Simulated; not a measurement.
Molecular dynamics on a 2×2×1 supercell (24 atoms) of MoSe₂ (P6_3/mmc), relaxed with r2SCAN+rVV10. Forces come from PBE: Langevin thermostat and barostat (NPT), 1700 K, steps of 1.5 fs. Classical nuclei, no spin polarisation; a few dozen steps show the first response, not equilibrium.

```yaml
crystal:
  lattice:
    - [6.6106852873, 1.0e-10, 0.0]
    - [-3.3053426437, 5.7250213952, 0.0]
    - [0.0, 0.0, 13.0933672812]
  atoms:
    - { symbol: Mo, position: [0.1666666667, 0.3333333333, 0.25] }
    - { symbol: Mo, position: [0.3333333333, 0.1666666667, 0.75] }
    - { symbol: Se, position: [0.1666666667, 0.3333333333, 0.6234185168] }
    - { symbol: Se, position: [0.3333333333, 0.1666666667, 0.1234185168] }
    - { symbol: Se, position: [0.1666666667, 0.3333333333, 0.8765814832] }
    - { symbol: Se, position: [0.3333333333, 0.1666666667, 0.3765814832] }
    - { symbol: Mo, position: [0.1666666667, 0.8333333333, 0.25] }
    - { symbol: Mo, position: [0.3333333333, 0.6666666667, 0.75] }
    - { symbol: Se, position: [0.1666666667, 0.8333333333, 0.6234185168] }
    - { symbol: Se, position: [0.3333333333, 0.6666666667, 0.1234185168] }
    - { symbol: Se, position: [0.1666666667, 0.8333333333, 0.8765814832] }
    - { symbol: Se, position: [0.3333333333, 0.6666666667, 0.3765814832] }
    - { symbol: Mo, position: [0.6666666667, 0.3333333333, 0.25] }
    - { symbol: Mo, position: [0.8333333333, 0.1666666667, 0.75] }
    - { symbol: Se, position: [0.6666666667, 0.3333333333, 0.6234185168] }
    - { symbol: Se, position: [0.8333333333, 0.1666666667, 0.1234185168] }
    - { symbol: Se, position: [0.6666666667, 0.3333333333, 0.8765814832] }
    - { symbol: Se, position: [0.8333333333, 0.1666666667, 0.3765814832] }
    - { symbol: Mo, position: [0.6666666667, 0.8333333333, 0.25] }
    - { symbol: Mo, position: [0.8333333333, 0.6666666667, 0.75] }
    - { symbol: Se, position: [0.6666666667, 0.8333333333, 0.6234185168] }
    - { symbol: Se, position: [0.8333333333, 0.6666666667, 0.1234185168] }
    - { symbol: Se, position: [0.6666666667, 0.8333333333, 0.8765814832] }
    - { symbol: Se, position: [0.8333333333, 0.6666666667, 0.3765814832] }
kpoints:
  mp_grid: { grid: [3, 3, 2] }
hamiltonian:
  xc: pbe
scf:
  occupations: { method: fermi_dirac, width: 0.146 }
md:
  ensemble: npt_langevin
  temperature: 1700
  timestep: 1.5
  n_steps: 30
  initial_velocities: maxwell_boltzmann
  seed: 9254
```

Run as `dft run input.yaml --threads 4 --pin off --max-ram 5529MiB --backend cpu --events-out ev --progress --plain --runs-dir out`. It ended after 7.7 min on 4 threads of AMD EPYC 7R43 64-Core Processor (Zen 3), with other jobs on the host, load about 0.5 per core; peak host memory 3.3 GiB.

| step | t (fs) | T (K) | free energy F from step 0 (meV/atom) | kinetic energy (meV/atom) | pressure (GPa) | volume (Å³/atom) | largest force (eV/Å) |
| --- | --- | --- | --- | --- | --- | --- | --- |
| 0 | 0 | 1629 | 0.0 | 210.6 | 3.69 | 20.65 | 0.20 |
| 1 | 1.5 | 1697 | 0.8 | 219.4 | 3.71 | 20.65 | 0.39 |
| 2 | 3 | 1701 | 3.5 | 219.9 | 3.75 | 20.64 | 0.73 |
| 3 | 4.5 | 1603 | 7.9 | 207.3 | 3.73 | 20.64 | 1.09 |
| 4 | 6 | 1603 | 13.6 | 207.1 | 3.74 | 20.65 | 1.42 |
| 5 | 7.5 | 1684 | 20.8 | 217.7 | 3.80 | 20.65 | 1.73 |
| 6 | 9 | 1592 | 29.6 | 205.8 | 3.77 | 20.66 | 2.03 |
| 7 | 10.5 | 1583 | 39.4 | 204.6 | 3.75 | 20.66 | 2.32 |
| 8 | 12 | 1507 | 50.0 | 194.7 | 3.63 | 20.67 | 2.56 |
| 9 | 13.5 | 1427 | 61.2 | 184.4 | 3.50 | 20.68 | 2.73 |

The temperature goes from 1629 K to 1427 K in 13.5 fs. The job's limit cut the run after 9 of 30 steps.

Positions (Å) and forces (eV/Å) at step 9:
```
cell (Å): 6.614 0.000 0.000; -3.307 5.728 0.000; 0.000 0.000 13.100
Mo   0.046   1.918   3.254    -1.345   0.240   0.367
Mo   1.688   1.059   9.854    -1.044  -2.263  -1.088
Se  -0.026   1.887   8.155     0.742   0.694  -0.467
Se   1.630   0.979   1.624    -0.001  -0.944  -0.810
Se  -0.056   1.772  11.474     0.746   1.632   0.893
Se   1.650   0.976   4.932    -0.185  -0.369   0.427
Mo  -1.701   4.731   3.329     1.292   1.290  -0.555
Mo  -0.069   3.800   9.824     1.329   0.212   0.260
Se  -1.653   4.833   8.187    -0.150   0.106   0.192
Se  -0.030   3.839   1.600     0.512   0.236   0.641
Se  -1.683   4.710  11.572     0.303   0.670  -0.718
Se  -0.036   3.823   4.959     0.364  -0.323   0.358
Mo   3.279   1.791   3.217     0.521   2.672   0.154
Mo   5.032   0.968   9.795    -1.985  -0.815  -0.260
Se   3.340   1.967   8.144    -0.047   0.036   0.283
Se   5.024   0.980   1.538    -0.322  -0.578   0.710
Se   3.275   1.837  11.462     1.103   1.036   0.795
Se   4.864   0.964   4.856     1.253   0.408   1.531
Mo   1.655   4.798   3.385     0.258  -1.063  -2.411
Mo   3.266   3.870   9.856     1.440  -1.052  -1.150
Se   1.704   4.811   8.089    -0.754  -0.386   0.670
Se   3.378   3.891   1.651    -1.322  -1.033  -0.116
Se   1.735   4.771  11.462    -1.682   0.112   0.604
Se   3.378   3.789   5.010    -1.024  -0.519  -0.311
```
